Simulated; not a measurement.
The calculation used an electronic-structure code, DFT LDA, scalar-relativistic, plane waves, PAW.

Structure of BaS2:

```
Ba S
1.0
     4.49256   -2.31918   -0.00830
     4.49256    2.31918   -0.00830
    -4.14304    0.00000    7.86833
Ba S
2 4
Direct
  0.85952 0.14048 0.25000
  0.14048 0.85952 0.75000
  0.80132 0.51504 0.02210
  0.48496 0.19868 0.47790
  0.19868 0.48496 0.97790
  0.51504 0.80132 0.52210
```

Cutoff 420 eV; k points 8×8×4 on the computed 6-atom cell (Γ-centred); Gaussian smearing, width 0.02 eV; no spin polarisation.

Levels along Γ–C | C2–Y2–Γ–M2–D | D2–A–Γ | L2–Γ–V2, in eV from a zero inside the gap, sorted by energy at each point. Points in fractions of the primitive reciprocal vectors: Γ (0.000 0.000 0.000), C (-0.335 0.335 0.000), C2 (-0.665 -0.335 0.000), Y2 (-0.500 -0.500 0.000), M2 (-0.500 -0.500 0.500), D (-0.705 -0.295 0.500), D2 (-0.295 0.295 0.500), A (0.000 0.000 0.500), L2 (-0.500 0.000 0.500), V2 (-0.500 0.000 0.000).
```
point k (1/Å, with 2π) band 19  band 20  band 21  band 22  band 23  band 24  band 25
    Γ             0.000    -1.85    -1.57    -0.99    -0.91     1.82     2.65     2.77
    -             0.454    -1.74    -1.45    -1.36    -0.76     3.06     3.11     3.13
    C             0.908    -1.65    -1.54    -1.17    -1.00     1.68     1.79     2.96
   C2             0.908    -1.65    -1.54    -1.17    -1.00     1.68     1.79     2.96
    -             1.131    -1.89    -1.53    -1.25    -1.20     1.06     1.11     2.74
   Y2             1.355    -2.06    -1.61    -1.45    -1.18     0.68     0.93     2.97
    -             1.750    -1.71    -1.55    -1.37    -1.09     1.96     2.46     2.70
    Γ             2.146    -1.85    -1.57    -0.99    -0.91     1.82     2.65     2.77
    -             2.496    -1.89    -1.48    -1.23    -1.11     2.07     2.19     2.67
   M2             2.846    -1.69    -1.69    -1.13    -1.13     0.82     0.82     3.20
    -             3.123    -1.58    -1.58    -1.21    -1.21     1.19     1.19     3.26
    D             3.401    -1.52    -1.52    -1.16    -1.16     2.06     2.06     3.75
   D2             3.401    -1.52    -1.52    -1.16    -1.16     2.06     2.06     3.75
    -             3.801    -1.53    -1.53    -1.10    -1.10     2.55     2.55     3.38
    A             4.200    -1.44    -1.44    -1.21    -1.21     1.93     1.93     3.25
    -             4.400    -1.73    -1.46    -1.10    -1.01     1.79     2.43     2.82
    Γ             4.600    -1.85    -1.57    -0.99    -0.91     1.82     2.65     2.77
   L2             4.600    -1.97    -1.35    -0.85    -0.68     0.73     2.83     3.41
    -             4.996    -1.89    -1.36    -1.08    -0.93     2.31     2.52     3.12
    Γ             5.392    -1.85    -1.57    -0.99    -0.91     1.82     2.65     2.77
    -             5.784    -1.83    -1.52    -1.09    -0.85     2.35     2.67     2.83
   V2             6.176    -2.01    -1.19    -0.88    -0.74     0.80     2.55     3.39
```

Spin-orbit coupling is left out, which matters for the bands of heavy elements.

Cost: 1 run of about 2.1 core-minutes, on Arm Neoverse V2 (shared hosts).